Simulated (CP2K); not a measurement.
**TaC under changes of volume**

One of the cells (10.985 Å³/atom); the others are scaled copies at fixed shape and fractional positions:

```
CELL_PARAMETERS angstrom
3.14380 0.00000 0.00000
1.57190 2.72261 0.00000
1.57190 0.90754 2.56690
ATOMIC_POSITIONS crystal
Ta 0.00000 0.00000 0.00000
C 0.50000 0.50000 0.50000
```

* Program: CP2K 2026.2
* Functional: PBEsol
* Potentials or basis: POTENTIAL_UZH Ta GTH-PBE-q13, C GTH-PBE-q4; TZVP-MOLOPT-PBE-GTH basis
* Density cutoff: 6123 eV
* k mesh: 10 × 10 × 10
* Occupations: fermi-dirac, width 0.0259 eV
* Spin: no spin polarisation

```tsv
volume (Å³/atom)	energy over the lowest point (meV/atom)	pressure (GPa)
10.326	33.03	20.3
10.546	11.16	11.7
10.766	0.52	3.9
10.985	0.00	-3.1
11.205	8.58	-9.4
11.425	?	?
11.645	49.55	-20.1
```

Task: What does the run at 11.425 Å³/atom give?

Result: Energy over the lowest point 25.37 meV/atom; pressure -15.0 GPa.

Worked out: A Birch-Murnaghan fit of order 3 (a polynomial in V^(-2/3)) to the other rows has its minimum at 10.89 Å³/atom with B0 = V·E''(V) = 344 GPa and B' = 4.2. It gives 25.36 meV/atom at 11.425 Å³/atom, against the run's 25.37, and -dE/dV = -15.0 GPa, against -15.0.

Energies are extrapolated to zero smearing.

Caveats: the potentials were made for another functional, which shifts forces and pressure; the basis of atomic orbitals isn't converged, which shifts pressures, moduli and gaps.

Cost: 7 timed runs behind this (PBEsol single point; inputs of 2 atoms) needed 69 s to 2.3 min of wall time each (median 81 s), on 2 threads of Arm Neoverse V1. Launch command: `OMP_NUM_THREADS=2 cp2k.psmp -i tac_eos.inp -o tac_eos.out`. The hosts were shared with other jobs.
